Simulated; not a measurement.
# Ge (Germanium): a relaxation, part 1 of 2

Aim: for Ge (Germanium), find the bulk's equilibrium cell.

Computed with an electronic-structure code (DFT RPBE, scalar-relativistic, plane waves, PAW, unless a step's input says otherwise).

1 further run of the same task is left out (set aside as unsound or not needed).

**Experimental background.**

The values are for bulk germanium in the cubic diamond structure (Fd-3m); all but the Raman line are taken from reference works and serve as general guides rather than fine tests. The room-temperature lattice constant is 0.5658 nm [5] and the density at 298 K is 5.3234 g/cm³ [6]; the two agree to within 0.1%. At room temperature the linear thermal expansion coefficient is 5.8 × 10⁻⁶ /K and the specific heat is 0.31 J/(g K) [7]. The room-temperature elastic constants are C11 = 1.289, C12 = 0.483 and C44 = 0.671, in units of 10¹² dyn/cm² [3]. Coherent inelastic neutron scattering at room temperature puts the zone-centre optical phonon at 9.02 ± 0.02 THz [1]. Micro-Raman scattering with 488 nm excitation gives 301 cm⁻¹ for the same mode in a bulk reference sample [8], which agrees within the neutron uncertainty. At X the neutron frequencies are 2.38 ± 0.02 THz (TA), 7.14 ± 0.02 THz (the degenerate LA/LO mode) and 8.17 ± 0.03 THz (TO) [1]. At L they are 1.87 ± 0.02 THz (TA), 6.63 ± 0.04 THz (LA), 7.27 ± 0.02 THz (the optical mode of L1 symmetry) and 8.55 ± 0.03 THz (TO) [1].

The fundamental gap is indirect, from Γ8 to L6, and magnetotransmission at 1.5 K gives 0.744 ± 0.001 eV [4]. The 1S indirect exciton, measured at 2.1 and 5.1 K, lies at 0.74046 ± 0.00003 eV [4], lower by the exciton binding energy of roughly 4 meV, so it is not itself the band gap. The direct gap at Γ, from magnetoabsorption, is 0.898 ± 0.001 eV at 1.5 K and 0.805 ± 0.001 eV at 293 K [4], a fall of 0.093 eV on warming. Electroreflectance at 10 K gives a valence-band spin-orbit splitting of 0.297 eV [4]. A static calculation without spin-orbit coupling misses the rise of the valence-band top by a third of this splitting, about 0.1 eV, as well as the zero-point lowering of the gaps, and both omissions make its gaps larger. The pressure coefficients are 5 × 10⁻⁶ eV cm²/kgf for the indirect gap and 12 × 10⁻⁶ eV cm²/kgf for the direct gap [9], or about 0.05 and 0.12 eV/GPa. The static dielectric constant at room temperature is 16.0 [7].

Cyclotron and magnetophonon resonance over 30–100 K give electron masses at the L minimum of 0.0807 ± 0.0008 m0 (transverse) and 1.57 ± 0.03 m0 (longitudinal) [2]. At 30 K the electron mass at Γ is 0.0380 ± 0.0005 m0 from piezomagnetoreflectance, and the split-off hole mass is 0.095 ± 0.007 m0 from piezomagnetoabsorption [2]. Cyclotron resonance at 4 K, with the field along [100], [110] and [111] in turn, gives heavy-hole masses of 0.284 ± 0.001, 0.352 ± 0.004 and 0.376 ± 0.001 m0, and light-hole masses of 0.0438 ± 0.0003, 0.0430 ± 0.0003 and 0.0426 ± 0.0002 m0 [2]. These hole masses describe orbits around the field direction, not the band curvature along it.

Sources

[1] a printed reference work, on heat capacities and phonon frequencies of group IV semiconductors
[2] a printed reference work, on effective masses and transport in group IV semiconductors
[3] a printed reference work, on silicon and semiconductor properties for mechanical sensors
[4] a printed reference work, on band gaps and excitons of Group IV semiconductors
[5] a printed reference work, on introduction to compound semiconductors and their properties
[6] a printed reference work, on unit conversions and silicon and germanium properties
[7] a printed reference work, on semiconductor property tables for germanium, silicon, gallium arsenide
[8] "Defect-free high Sn-content GeSn on insulator grown by rapid melting growth" (2016, doi:10.1038/srep38386)
[9] a printed reference work, on pressure dependence of semiconductor energy gaps

The values used for the comparison:

“Tuning superconductivity in nanosecond laser annealed boron doped Si1-xGex epilayers”, 2024, arxiv:2404.02748 quotes, for a bulk crystal of Ge: lattice constant a 5.6578 Å.

The runs below are set against these values where they give the same quantity.

## (1) The structure to begin with

Symmetry: Fd-3m, No. 227, cubic system. Conventional cell: a = 5.658 Å, b = 5.658 Å, c = 5.658 Å, α = 90.00°, β = 90.00°, γ = 90.00°. Ge (site symmetry -43m) is surrounded by 4 Ge at 2.45 Å.

Coordinates:

```
CELL_PARAMETERS angstrom
0.00000 2.82891 2.82891
2.82891 0.00000 2.82891
2.82891 2.82891 0.00000
ATOMIC_POSITIONS crystal
Ge 0.00000 0.00000 0.00000
Ge 0.25000 0.25000 0.25000
```

Source of the structure: the Crystallography Open Database.

## (2) A first look at the start

File input.yaml:

```yaml
crystal:
  lattice:
    - [0.0, 2.82891, 2.82891]
    - [2.82891, 0.0, 2.82891]
    - [2.82891, 2.82891, 0.0]
  atoms:
    - { symbol: Ge, position: [0.0, 0.0, 0.0] }
    - { symbol: Ge, position: [0.25, 0.25, 0.25] }
basis:
  ecutwfc: 420
kpoints:
  mp_grid: { grid: [6, 6, 6] }
hamiltonian:
  xc: rpbe
scf:
  occupations: { method: gaussian, width: 0.1 }
output:
  forces: true
  stress: true
  eigenvalues: true
```

Run with:

```bash
dft run input.yaml --threads 1 --pin off --max-ram 2560MiB --backend cpu --events-out ev --progress --plain --runs-dir out
```

Standard output (excerpt; [...] marks lines left out):

```text
Warning: RAYON_NUM_THREADS=1 ignored (pool sized by the plan → 1); use --threads N
[...]
Pseudopotentials: kind: paw
Pseudopotential: Ge, paw, valence charge 14, recommended cutoff 420 eV (normal), Ge.paw
Functional definition: RPBE
[...]
Crystal: 2 atoms, lattice volume = 45.278 Å³
Basis set: ecut = 420 eV, 893 PW (Γ), exchange–correlation on 54×54×54 points (8 copies of the dense FFT grid, shifted against one another)
Bands: 18, of which v1, the nominal top of the filled ones, is band 14 counted from 1 (13 counted from 0)
Symmetry: 48 space group operations
Space group: Fd-3m (ITA 227), of the structure as read, at distance tolerance 3.6e-5 Å
k-points: 16 of 216
[...]
SCF iter   1: F=—  HF=-8601.326319 eV  |F-HF|=—  |Δ(HF+E_count)|=         —  Δρ=2.54e-3  dr2=7.78e-4  ethr=1.77e-3  ⟨swp⟩=5.6  Hψ=1325  notcnv=0
[...]
SCF iter   6: F=-8601.325272 eV  HF=-8601.325272 eV  |F-HF|=1.30e-9  |Δ(HF+E_count)|=   3.67e-8  Δρ=1.87e-6  dr2=7.30e-10  ethr=5.19e-11  ⟨swp⟩=2.0  Hψ=919  notcnv=0
[...]
SCF converged after 6 iterations
Free energy (F): -8601.325272 eV
[...]
E sigma→0 (E₀):  -8601.324968 eV
Entropy (-TS):   -0.000608 eV (-0.304 meV/atom)
Fermi energy:    8.786667 eV
[...]
--- Forces (eV/Å), atoms counted from 1 ---
  atom   1  Ge     0.00000000     0.00000000    -0.00000000
  atom   2  Ge     0.00000000     0.00000000     0.00000000
[...]
--- Stress (GPa, compression-positive) ---
        5.412799       0.000000       0.000000
       -0.000000       5.412799      -0.000000
        0.000000       0.000000       5.412799
  P = ⅓ Tr σ = 5.4128 GPa (54.128 kbar)
--- Band table (eV; the first three rows and the last of 16) ---
  k-point 0: bands = ["-16.0881", "-16.0881", "-16.0881", "-16.0530", "-16.0530", "-15.8416", "-15.8416", "-15.8416", "-15.8285", "-15.8285", "-4.0488", "8.6950", "8.6950", "8.6950", "8.8321", "11.2488", "11.2488", "11.2488"]
[...]
```

It took 2.1 s on 1 thread of Intel Xeon at 2.50GHz (Skylake/Cascade Lake), shared host; peak memory 0.3 GiB.

Read-out: pressure 5.4 GPa, largest force 0.00 eV/Å, gap on this mesh 0.14 eV. By this gap the next run takes a mesh of 12×12×12 and a smearing of 0.01 eV.

## (3) The relaxation

Changes to input.yaml since step 2:

```diff
@@ -11,3 +11,3 @@
 kpoints:
-  mp_grid: { grid: [6, 6, 6] }
+  mp_grid: { grid: [12, 12, 12] }
 hamiltonian:
@@ -15,3 +15,3 @@
 scf:
-  occupations: { method: gaussian, width: 0.1 }
+  occupations: { method: gaussian, width: 0.01 }
 output:
@@ -20 +20,6 @@
   eigenvalues: true
+relax:
+  adjacent_minimum: "off"
+  f_tol: 0.005
+  max_steps: 80
+  cell: { stress_tol: 0.05 }
```

Run with:

```bash
dft run input.yaml --threads 1 --pin off --max-ram 2560MiB --backend cpu --events-out ev --progress --plain --runs-dir out
```

Standard output:

```text
Warning: RAYON_NUM_THREADS=1 ignored (pool sized by the plan → 1); use --threads N
Engine: dft, x86_64-unknown-linux-gnu
Pseudopotentials: kind: paw
Pseudopotential: Ge, paw, valence charge 14, recommended cutoff 420 eV (normal), Ge.paw
Functional definition: RPBE
  parameter kappa = 0.804
  parameter beta = 0.06672455060314922
  exchange = rpbe_x(kappa = kappa, mu = beta*pi^2/3)
  correlation = pbe_c(beta = beta)
Crystal: 2 atoms, lattice volume = 45.278 Å³
Basis set: ecut = 420 eV, 893 PW (Γ), exchange–correlation on 54×54×54 points (8 copies of the dense FFT grid, shifted against one another)
Bands: 18, of which v1, the nominal top of the filled ones, is band 14 counted from 1 (13 counted from 0)
Symmetry: 48 space group operations
Space group: Fd-3m (ITA 227), of the structure as read, at distance tolerance 3.6e-5 Å
k-points: 72 of 1728
Non-local potential: Ge, projectors of the file, l = 0: 2, l = 1: 2, l = 2: 3, l = 3: 1
PAW form: soft (Blöchl's): semilocal exchange-correlation on the pseudo side does not see the compensation charge
PAW frozen core: Ge, regenerated for the run's functional, and the local potential with it (the file was generated under x = pbe(κ = 0.804, μ = 0.2195149727645171), c = pbe(β = 0.06672455060314922))
PAW one-centre angular grid: Ge, 590 points (default); XC on 64 Gauss nodes
Initial density: superposition of atomic densities (neutral atoms: chi_scale 0, normalization atom), corrected by the library's trained network
Initial wavefunctions: pseudopotential atomic-orbital guess
Functional: x = rpbe, c = pbe(β = 0.06672455060314922)
SCF iter   1: F=—  HF=-8601.367755 eV  |F-HF|=—  |Δ(HF+E_count)|=         —  Δρ=2.30e-3  dr2=9.35e-4  ethr=1.77e-3  ⟨swp⟩=6.0  Hψ=6044  notcnv=0
preconditioner: auto → none  [insulator: Δε(μ)=0.134 eV  Ē_g=23.510 eV  σ=0.010 eV  W_gap=1.00  n_scr=14 (ndim 8)  ℏωp=29.2 eV  f_vac=0.080  D(μ)=0.00/eV (n_scr^D=0)  ε∞_Penn≈2.5]
SCF iter   2: F=—  HF=-8601.366847 eV  |F-HF|=—  |Δ(HF+E_count)|=   9.08e-4  Δρ=7.23e-4  dr2=2.56e-4  ethr=3.34e-6  ⟨swp⟩=2.0  Hψ=3168  notcnv=0
SCF iter   3: F=—  HF=-8601.366740 eV  |F-HF|=—  |Δ(HF+E_count)|=   1.07e-4  Δρ=2.77e-4  dr2=2.80e-5  ethr=9.14e-7  ⟨swp⟩=2.0  Hψ=2590  notcnv=0
SCF iter   4: F=—  HF=-8601.366759 eV  |F-HF|=—  |Δ(HF+E_count)|=   1.83e-5  Δρ=6.78e-5  dr2=5.21e-7  ethr=1.00e-7  ⟨swp⟩=3.0  Hψ=2514  notcnv=0
iter 5 did not close the SCF: its close was put off for the readings that it lacked (scf_convergence_deferred on its scf_iter line)
SCF iter   5: F=-8601.366761 eV  HF=-8601.366761 eV  |F-HF|=1.42e-7  |Δ(HF+E_count)|=   2.19e-6  Δρ=7.43e-6  dr2=1.08e-8  ethr=1.86e-9  ⟨swp⟩=2.0  Hψ=2304  notcnv=0
SCF iter   6: F=-8601.366761 eV  HF=-8601.366761 eV  |F-HF|=1.72e-9  |Δ(HF+E_count)|=   1.74e-7  Δρ=1.04e-6  dr2=3.11e-10  ethr=3.87e-11  ⟨swp⟩=1.8  Hψ=4341  notcnv=0
SCF 1 converged in 6 iterations: F = -8601.366761 eV  dr2 = 3.11e-10
relax step   1: F+E_penalty+E_count = -8601.36676092 eV  Δ(F+E_penalty+E_count) = +0.000e0 eV  max|allowed force component| = 6.939e-18 eV/Å  Δτ_max = 0.0000 Å  P = +5.453 GPa  Ω = 45.278 Å³  (6 SCF iters, dr2 threshold 1.00e-7 eV, accepted)
Crystal: 2 atoms, lattice volume = 48.259 Å³
Basis set: ecut = 420 eV, 941 PW (Γ), exchange–correlation on 54×54×54 points (8 copies of the dense FFT grid, shifted against one another)
Initial density: handed on by an earlier stage of this run
Initial wavefunctions: those handed on with the density
iter 1 solved again at ethr=1.21e-5 eV; its pass at ethr=3.10e-3 eV (dr2=3.39e-3 eV) is discarded
SCF iter   1: F=—  HF=-8601.423061 eV  |F-HF|=—  |Δ(HF+E_count)|=         —  Δρ=2.54e-3  dr2=3.40e-3  ethr=1.21e-5  ⟨swp⟩=1.7  Hψ=7605  notcnv=0
preconditioner: auto → none  [insulator: Δε(μ)=0.089 eV  Ē_g=23.214 eV  σ=0.010 eV  W_gap=0.67  n_scr=14 (ndim 8)  ℏωp=28.3 eV  f_vac=0.107  D(μ)=0.18/eV (n_scr^D=0)  ε∞_Penn≈2.5]
SCF iter   2: F=—  HF=-8601.424096 eV  |F-HF|=—  |Δ(HF+E_count)|=   1.03e-3  Δρ=1.27e-3  dr2=7.99e-4  ethr=1.21e-5  ⟨swp⟩=2.0  Hψ=1700  notcnv=0
SCF iter   3: F=—  HF=-8601.424690 eV  |F-HF|=—  |Δ(HF+E_count)|=   5.94e-4  Δρ=2.09e-4  dr2=1.01e-5  ethr=2.85e-6  ⟨swp⟩=2.1  Hψ=1879  notcnv=0
SCF iter   4: F=—  HF=-8601.424672 eV  |F-HF|=—  |Δ(HF+E_count)|=   1.74e-5  Δρ=6.79e-5  dr2=1.70e-6  ethr=3.59e-8  ⟨swp⟩=2.0  Hψ=2305  notcnv=0
SCF iter   5: F=-8601.424678 eV  HF=-8601.424677 eV  |F-HF|=2.81e-7  |Δ(HF+E_count)|=   5.12e-6  Δρ=1.25e-5  dr2=7.73e-8  ethr=7.14e-10  ⟨swp⟩=3.9  Hψ=6237  notcnv=0
SCF 2 converged in 5 iterations: F = -8601.424678 eV  dr2 = 7.73e-8
relax step   2: F+E_penalty+E_count = -8601.42467765 eV  Δ(F+E_penalty+E_count) = -5.792e-2 eV  max|allowed force component| = 3.701e-17 eV/Å  Δτ_max = 0.0000 Å  P = +1.057 GPa  Ω = 48.259 Å³  energy of the carried Pulay correction = -4.689e-4 eV  (5 SCF iters, dr2 threshold 2.00e-7 eV, accepted)
Crystal: 2 atoms, lattice volume = 49.036 Å³
iter 1 solved again at ethr=7.04e-7 eV; its pass at ethr=3.10e-3 eV (dr2=1.97e-4 eV) is discarded
SCF iter   1: F=—  HF=-8601.427348 eV  |F-HF|=—  |Δ(HF+E_count)|=         —  Δρ=6.25e-4  dr2=2.07e-4  ethr=7.04e-7  ⟨swp⟩=3.0  Hψ=8407  notcnv=0
preconditioner: auto → none  [insulator: Δε(μ)=0.038 eV  Ē_g=23.155 eV  σ=0.010 eV  W_gap=0.67  n_scr=14 (ndim 8)  ℏωp=28.1 eV  f_vac=0.100  D(μ)=0.18/eV (n_scr^D=0)  ε∞_Penn≈2.5]
SCF iter   2: F=—  HF=-8601.427406 eV  |F-HF|=—  |Δ(HF+E_count)|=   5.83e-5  Δρ=3.09e-4  dr2=4.82e-5  ethr=7.04e-7  ⟨swp⟩=1.7  Hψ=1380  notcnv=0
SCF iter   3: F=—  HF=-8601.427418 eV  |F-HF|=—  |Δ(HF+E_count)|=   1.21e-5  Δρ=5.68e-5  dr2=7.18e-7  ethr=1.72e-7  ⟨swp⟩=2.0  Hψ=1752  notcnv=0
SCF iter   4: F=-8601.427418 eV  HF=-8601.427418 eV  |F-HF|=2.89e-7  |Δ(HF+E_count)|=   1.42e-7  Δρ=1.85e-5  dr2=1.22e-7  ethr=7.14e-10  ⟨swp⟩=5.3  Hψ=5946  notcnv=0
SCF 3 converged in 4 iterations: F = -8601.427418 eV  dr2 = 1.22e-7
relax step   3: F+E_penalty+E_count = -8601.42741815 eV  Δ(F+E_penalty+E_count) = -2.741e-3 eV  max|allowed force component| = 3.238e-17 eV/Å  Δτ_max = 0.0000 Å  P = +0.133 GPa  Ω = 49.036 Å³  energy of the carried Pulay correction = -5.862e-4 eV  (4 SCF iters, dr2 threshold 2.00e-7 eV, accepted)
Crystal: 2 atoms, lattice volume = 49.149 Å³
iter 1 solved again at ethr=2.34e-8 eV; its pass at ethr=3.10e-3 eV (dr2=6.56e-6 eV) is discarded
SCF iter   1: F=—  HF=-8601.427471 eV  |F-HF|=—  |Δ(HF+E_count)|=         —  Δρ=9.43e-5  dr2=4.56e-6  ethr=2.34e-8  ⟨swp⟩=2.0  Hψ=7121  notcnv=0
preconditioner: auto → none  [insulator: Δε(μ)=0.030 eV  Ē_g=23.148 eV  σ=0.010 eV  W_gap=0.67  n_scr=14 (ndim 8)  ℏωp=28.0 eV  f_vac=0.097  D(μ)=0.18/eV (n_scr^D=0)  ε∞_Penn≈2.5]
SCF iter   2: F=—  HF=-8601.427450 eV  |F-HF|=—  |Δ(HF+E_count)|=   2.14e-5  Δρ=4.91e-5  dr2=1.20e-6  ethr=1.63e-8  ⟨swp⟩=2.0  Hψ=1426  notcnv=0
SCF iter   3: F=-8601.427451 eV  HF=-8601.427451 eV  |F-HF|=2.02e-8  |Δ(HF+E_count)|=   1.41e-6  Δρ=5.03e-6  dr2=7.13e-9  ethr=1.58e-10  ⟨swp⟩=3.4  Hψ=5560  notcnv=0
SCF 4 converged in 3 iterations: F = -8601.427451 eV  dr2 = 7.13e-9
relax step   4: F+E_penalty+E_count = -8601.42745102 eV  Δ(F+E_penalty+E_count) = -3.287e-5 eV  max|allowed force component| = 6.939e-17 eV/Å  Δτ_max = 0.0000 Å  P = +0.005 GPa  Ω = 49.149 Å³  energy of the carried Pulay correction = -6.032e-4 eV  (3 SCF iters, dr2 threshold 4.43e-8 eV, accepted)
Basis set: ecut = 420 eV, 941 PW (Γ), exchange–correlation on 60×60×60 points (8 copies of the dense FFT grid, shifted against one another)
Initial wavefunctions: pseudopotential atomic-orbital guess (no wavefunctions were taken with the density)
iter 1 solved again at ethr=8.51e-7 eV; its pass at ethr=3.10e-3 eV (dr2=2.38e-4 eV) is discarded
SCF iter   1: F=—  HF=-8601.361742 eV  |F-HF|=—  |Δ(HF+E_count)|=         —  Δρ=2.15e-3  dr2=2.23e-4  ethr=8.51e-7  ⟨swp⟩=2.9  Hψ=9036  notcnv=0
preconditioner: auto → none  [insulator: Δε(μ)=0.050 eV  Ē_g=23.169 eV  σ=0.010 eV  W_gap=0.67  n_scr=14 (ndim 8)  ℏωp=28.0 eV  f_vac=0.099  D(μ)=0.18/eV (n_scr^D=0)  ε∞_Penn≈2.5]
SCF iter   2: F=—  HF=-8601.408356 eV  |F-HF|=—  |Δ(HF+E_count)|=   4.66e-2  Δρ=1.07e-3  dr2=2.37e-5  ethr=7.96e-7  ⟨swp⟩=2.3  Hψ=1899  notcnv=0
SCF iter   3: F=—  HF=-8601.421284 eV  |F-HF|=—  |Δ(HF+E_count)|=   1.29e-2  Δρ=6.31e-4  dr2=2.15e-5  ethr=8.47e-8  ⟨swp⟩=2.3  Hψ=2592  notcnv=0
SCF iter   4: F=—  HF=-8601.427816 eV  |F-HF|=—  |Δ(HF+E_count)|=   6.53e-3  Δρ=1.67e-4  dr2=5.87e-6  ethr=7.67e-8  ⟨swp⟩=2.1  Hψ=1857  notcnv=0
SCF iter   5: F=—  HF=-8601.428219 eV  |F-HF|=—  |Δ(HF+E_count)|=   4.03e-4  Δρ=1.55e-5  dr2=3.38e-8  ethr=2.10e-8  ⟨swp⟩=2.0  Hψ=2432  notcnv=0
SCF iter   6: F=—  HF=-8601.428221 eV  |F-HF|=—  |Δ(HF+E_count)|=   2.34e-6  Δρ=1.73e-6  dr2=1.85e-9  ethr=1.21e-10  ⟨swp⟩=2.0  Hψ=1586  notcnv=0
SCF iter   7: F=—  HF=-8601.428221 eV  |F-HF|=—  |Δ(HF+E_count)|=   1.03e-8  Δρ=7.64e-7  dr2=6.76e-10  ethr=6.62e-12  ⟨swp⟩=2.0  Hψ=1586  notcnv=0
SCF iter   8: F=—  HF=-8601.428221 eV  |F-HF|=—  |Δ(HF+E_count)|=   1.20e-9  Δρ=1.32e-7  dr2=2.08e-11  ethr=2.41e-12  ⟨swp⟩=2.0  Hψ=1586  notcnv=0
SCF iter   9: F=-8601.428221 eV  HF=-8601.428221 eV  |F-HF|=1.82e-12  |Δ(HF+E_count)|=  1.09e-11  Δρ=2.58e-8  dr2=7.38e-13  ethr=1.00e-12  ⟨swp⟩=5.1  Hψ=4909  notcnv=0
SCF 5 converged in 9 iterations: F = -8601.428221 eV  dr2 = 7.38e-13
relax step   5: F+E_penalty+E_count = -8601.42822125 eV  Δ(F+E_penalty+E_count) = -7.702e-4 eV  max|allowed force component| = 3.759e-17 eV/Å  Δτ_max = 0.0000 Å  P = +0.028 GPa  Ω = 49.149 Å³  stress off target by 2.75e-2 GPa  SCF on the basis re-selected at this cell (its energy is not comparable with the rows above)  (9 SCF iters)
basis re-selected at this cell: Δ(F+E_penalty+E_count) = -7.702e-4 eV, ΔP = +0.022 GPa vs the last step (what re-selecting the basis moved, of the pressure what is left beyond the Pulay correction that the steps carried, after the strain that the cell walked since its last selection, with what the two solves' SCF thresholds leave and, on support functions, any second-order correction that the steps lacked; it is no measure of the basis error at this ecutwfc). The dense FFT grid was sized anew with the basis: this SCF ran on 30×30×30 points, the steps before it on 27×27×27, so part of this shift can come from that change (see relax.cell in the input reference). This SCF's stress stands 2.75e-2 GPa from its target on what of the cell is left free (relax.cell.stress_tol is 5.00e-2 GPa) and its largest allowed force component is 3.76e-17 eV/Å (relax.f_tol is 5.00e-3 eV/Å): within both
SCF converged after 9 iterations
Free energy (F): -8601.428221 eV
Harris-Foulkes:  -8601.428221 eV  (|F-HF|=1.82e-12)
Internal energy: -8601.428212 eV  (E = F + TS)
E sigma→0 (E₀):  -8601.428217 eV
Entropy (-TS):   -0.000009 eV (-0.004 meV/atom)
Fermi energy:    7.645024 eV
--- Per-component energies (eV) ---
  E_band       = -320.398567
  E_kinetic    = 220.708726
  E_local      = -5056.807180  (includes V_loc(G=0)·N_el)
  E_nonlocal   = 835.110852
  E_hartree    = 2214.861676
  E_xc         = -150.351087
  E_vxc        = -127.603320  (∫ρ·V_xc dr)
  E_paw        = -4049.943965  (= ΣΔE_a)
  E_vpaw       = -621.531588  (= ΣTr[D̂ρ^β])
  E_aug_tail   = 0.000547  (compensation charges beyond the density's cutoff)
  E_ewald      = -2614.643968
  E_core_change = -0.363813  (= ΣΔE_core)
  E_smearing   = -0.000009  (= −TS)
  E_closure    = 0.000000  (closes the sum)
  Σ components = -8601.428221   (vs F -8601.428221, Δ=0.00e0)
--- Forces (eV/Å), atoms counted from 1 ---
  atom   1  Ge     0.00000000    -0.00000000    -0.00000000
  atom   2  Ge    -0.00000000     0.00000000     0.00000000
  max |Σ_I F_I| component: 1.16e-17 eV/Å
--- Stress (GPa, compression-positive) ---
        0.027513      -0.000000      -0.000000
       -0.000000       0.027513      -0.000000
       -0.000000      -0.000000       0.027513
  P = ⅓ Tr σ = 0.0275 GPa (0.275 kbar)
--- Band table (eV; the first three rows and the last of 72) ---
  k-point 0: bands = ["-17.0419", "-17.0419", "-17.0419", "-17.0125", "-17.0125", "-16.8416", "-16.8416", "-16.8416", "-16.8349", "-16.8349", "-4.5004", "7.0509", "7.6420", "7.6420", "7.6420", "10.1632", "10.1632", "10.1632"]
  k-point 1: bands = ["-17.0453", "-17.0453", "-17.0409", "-17.0080", "-17.0080", "-16.8484", "-16.8484", "-16.8426", "-16.8288", "-16.8288", "-4.4220", "5.9173", "7.4937", "7.4937", "8.2820", "10.3640", "10.3640", "10.4880"]
  k-point 2: bands = ["-17.0514", "-17.0514", "-17.0383", "-16.9988", "-16.9988", "-16.8573", "-16.8573", "-16.8456", "-16.8217", "-16.8217", "-4.1902", "4.4513", "7.1726", "7.1726", "8.3560", "10.7964", "10.7964", "11.5301"]
  k-point 71: bands = ["-17.0805", "-17.0805", "-16.9653", "-16.9653", "-16.9272", "-16.9272", "-16.9017", "-16.9017", "-16.7895", "-16.7895", "-0.8456", "-0.8456", "4.1337", "4.1337", "11.6786", "11.6786", "12.3714", "12.3714"]
--- Relaxed structure (4 steps of the walk, 4 accepted, 1 SCFs on fresh bases) ---
  F+E_penalty+E_count = -8601.42822125 eV   max|allowed force component| = 3.759e-17 eV/Å   (the final SCF, on the basis selected at the relaxed cell)
  cell:  # Å, volume = 49.1494 Å³
    - [-1.0445512667435962e-33, 2.9073412431752264, 2.9073412431752264]
    - [2.9073412431752264, -1.0955049870725517e-33, 2.9073412431752264]
    - [2.9073412431752264, 2.9073412431752264, 3.0572232197373547e-34]
  atoms:
    - { symbol: Ge, position: [-2.694844550209375e-35, 7.233530108456746e-35, -6.098858718894904e-35] }
    - { symbol: Ge, position: [0.24999999999999997, 0.24999999999999997, 0.24999999999999997] }
```

Wall time 32 s (1 thread of Intel Xeon at 2.50GHz (Skylake/Cascade Lake), shared host); peak memory 0.4 GiB.

The steps of the relaxation:

```csv
step,energy from step 1 (eV/cell),largest force component (eV/Å),pressure (GPa),volume (Å³)
1,0.0000,0.0000,5.45,45.28
2,-0.0579,0.0000,1.06,48.26
3,-0.0607,0.0000,0.13,49.04
4,-0.0607,0.0000,0.01,49.15
5,-0.0615,0.0000,0.03,49.15
```

Step 1 is the start. Step 5 repeats the geometry before it on a plane-wave basis chosen anew for that cell, so its energy need not be comparable with the rows above.

Lengths and angles in the start's conventional setting:

|  | before | after | change |
| --- | --- | --- | --- |
| a (Å) | 5.658 | 5.815 | +2.8 % |
| b (Å) | 5.658 | 5.815 | +2.8 % |
| c (Å) | 5.658 | 5.815 | +2.8 % |
| volume (Å³/atom) | 22.64 | 24.57 | +8.6 % |
| shortest distance (Å) | 2.450 | 2.518 | +2.8 % |
| space group (0.01 Å) | Fd-3m | Fd-3m | same |

Forces and stress were held to the start's 48 operations: a distortion of lower symmetry was not tested.

(Continued in part 2 of 2.)
